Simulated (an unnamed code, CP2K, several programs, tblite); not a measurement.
Energy against volume for an 8-atom cell of MgSiP2 started from a crystallographic database, at fixed shape and fractional coordinates, computed by several methods (PBE and r2SCAN, where shown, with plane waves in the unnamed code); the cell shown is that of r2SCAN. With free coordinates or axes held, a curve is too stiff, and on another method's shape its minimum isn't the method's own volume. It is tetragonal, I-42d (No. 122); conventional cell a = 5.720 Å, c = 10.201 Å, 20.86 Å³ an atom. Mg has 4 P at 2.54 Å; Si has 4 P at 2.25 Å; P has 2 Si at 2.25 Å and 2 Mg at 2.54 Å. (Simulation; spin polarisation is off.) Energies count from each curve's lowest point; fits are third-order Birch-Murnaghan.

```
CELL_PARAMETERS angstrom
-2.85992 2.85992 5.10046
2.85992 -2.85992 5.10046
2.85992 2.85992 -5.10046
ATOMIC_POSITIONS crystal
Mg 0.50000 0.50000 0.00000
Mg 0.25000 0.75000 0.50000
Si 0.00000 0.00000 0.00000
Si 0.75000 0.25000 0.50000
P 0.37500 0.33231 0.45731
P 0.66769 0.12500 0.04269
P 0.87500 0.91769 0.54269
P 0.08231 0.62500 0.95731
```

Q: PBE, on the shape of its own relaxed cell, gives
```
V (Å³/atom)  E (meV/atom)
     19.920         20.13
     20.556          4.78
     21.192          0.00
     21.828          4.24
     22.463         16.16
```
What equilibrium volume and bulk modulus follow?

A: V₀ = 21.19 Å³ an atom and B₀ = 75 GPa.

light PBE (260 eV and a coarse mesh), on the shape of the cell shown:
```
V (Å³/atom)  E (meV/atom)
     19.190         52.51
     20.024         20.98
     20.859          1.58
     21.693          0.00
     22.527         18.85
     23.362         44.64
```
The points scatter about the fit by more than 0.3 meV an atom, since at so low a cutoff the number of plane waves jumps with the volume, so no fit is quoted.

PBE/DZVP (CP2K), on the shape of the cell shown:
```csv
V (Å³/atom),E (meV/atom)
18.356,116.76
19.607,36.19
20.859,0.00
22.110,2.46
23.362,33.22
```
The points scatter about the fit by more than 0.3 meV an atom, so no fit is quoted.

Q: r2SCAN, on the shape of its own relaxed cell, gives
```csv
V (Å³/atom),E (meV/atom)
19.607,21.62
20.233,5.13
20.859,0.00
21.484,4.57
22.110,17.43
```
What equilibrium volume and bulk modulus follow?

A: V₀ = 20.86 Å³ an atom and B₀ = 83 GPa.

GFN2-xTB (tblite), on the shape of the cell shown, as a cluster of 64 atoms at the zone centre:
```csv
V (Å³/atom),E (meV/atom)
18.356,108.74
19.607,29.22
20.859,0.00
22.110,4.63
23.362,32.41
```
V₀ = 21.26 Å³ an atom and B₀ = 65 GPa.

Wall-clock times, where recorded: PBE single point in the unnamed code (11 runs, 8 atoms), 0.63 to 6.4 s each on 2 threads; r2SCAN single point in the unnamed code (5 runs, 8 atoms), 12 to 14 s each on 2 threads. They ran on Arm Neoverse V2. Each time covers all that its run computed. The hosts were shared, so the times are rough. The unnamed code was a development build.
